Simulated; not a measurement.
**Al₂O₃: moving Al off its site**

Al₂O₃, Cmc2_1, a = 9.669 Å, b = 5.511 Å, c = 4.930 Å. This isn't the usual stable structure of the compound. The program: r2SCAN, PAW, 500 eV, Γ-centred 6×6×6 mesh on 10 atoms, Gaussian smearing 0.05 eV; no spin polarisation.

```
CELL_PARAMETERS angstrom
4.83438 -2.75548 0.00000
4.83438 2.75548 0.00000
0.00000 0.00000 4.92964
ATOMIC_POSITIONS crystal
Al 0.99255 0.67128 0.93173
Al 0.32872 0.00745 0.93173
Al 0.67128 0.99255 0.43173
Al 0.00745 0.32872 0.43173
O 0.78090 0.21910 0.48913
O 0.89874 0.65906 0.58758
O 0.34094 0.10126 0.58758
O 0.65906 0.89874 0.08758
O 0.10126 0.34094 0.08758
O 0.21910 0.78090 0.98913
```

Atom 1 (Al) moves by x along the unit vector (0.967, -0.192, 0.168), with its periodic images; all else is held. y is the free energy of the cell over the start, F the force along the path summed over the moved atoms.

```
 x (Å) y (meV) F (eV/Å)
-0.300   1124.2      6.07
-0.225    695.8      5.29
-0.150    340.7      4.10
 0.000      0.0      0.00
 0.075        ?         ?
 0.225   1325.0    -14.03
 0.300   2690.7    -22.92
```

Problem. Fit y = c2 x² + c3 x³ + c4 x⁴ to the energies of the other rows, give the force constant, and predict energy and force of the missing row.

Solution. Least squares on the rows shown. y = 18492 x² + 28786 x³ + 29944 x⁴. The force constant is 2 c2 = 37.0 eV/Å² (for all images moving together, not for a lone atom). The force −dy/dx at the missing row is -3.31 eV/Å (computed -3.27). At x = 0.075 the fit asked for gives 117.1 meV. The run gave 116.0 meV, so the fit is 1.1 meV too high, within the rms miss on the fitted rows (9.8 meV).

Cost: 7 runs of about 11 core-minutes in all, on Arm Neoverse V1 (shared hosts).